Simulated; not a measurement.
The system is Mn3Si.

```
Mn Si
1.0
     0.00000    2.86100    2.86100
     2.86100    0.00000    2.86100
     2.86100    2.86100    0.00000
Mn Si
3 1
Direct
  0.75000 0.75000 0.75000
  0.25000 0.25000 0.25000
  0.50000 0.50000 0.50000
  0.00000 0.00000 0.00000
```

```yaml
Program: an electronic-structure code
Task: relaxation of cell and atoms
Functional: RPBE
Dispersion: D3(BJ)
Potentials_or_basis: built-in PAW
Cutoff: "420 eV (not typed: the program's choice for these potentials)"
k_mesh: 8 × 8 × 8
Occupations: fermi-dirac, width 0.05 eV
Spin: collinear spin, ferromagnetic start
Starting_moments: "[4.0, 4.0, 4.0, 0.0] μB"
```

At the start: volume 11.71 Å³/atom.

Problem. Where does the relaxation end?

Solution. It ends after 6 steps and the volume is 10.02 Å³/atom (-14.4 %); space group Fm-3m (No. 225, to 0.05 Å); moment 1.25 μB per cell.

Step by step:
```tsv
step	energy change (eV)	largest force (eV/Å)	volume (Å³)
1	0.0000	0.0000	46.84
2	-0.6560	0.0000	42.09
3	-0.7290	0.0000	39.63
4	-0.7328	0.0000	40.12
5	-0.7329	0.0000	40.08
6	-0.7290	0.0000	40.08
```

Final structure:
```
CELL_PARAMETERS angstrom
0.00000 2.71611 2.71611
2.71611 0.00000 2.71611
2.71611 2.71611 0.00000
ATOMIC_POSITIONS crystal
Mn 0.75000 0.75000 0.75000
Mn 0.25000 0.25000 0.25000
Mn 0.50000 0.50000 0.50000
Si 0.00000 0.00000 0.00000
```

Caveat: the plane-wave basis is chosen anew once the cell has moved, so the energies of steps on either side of that aren't comparable; the volume moved by -14 % from the deposited cell, more than functionals usually miss; pairwise dispersion overbinds metals, which lowers pressure and volume; the PAW data sets come from PBE, with cores solved anew for the run's functional, which leaves a small shift of forces and pressure; the starting moments weren't kept.

The RPBE+D3(BJ) cell relaxation behind this (4 atoms in its input) took 25 s (wall time) on 2 threads of Intel Xeon Platinum 8259CL (Skylake/Cascade Lake), with a peak memory of 0.47 GiB. The command was `dft run input.yaml --threads 2 --pin off --max-ram 5632MiB --backend cpu --events-out ev --progress --plain --runs-dir out`. The host was shared, and the program was a development build.
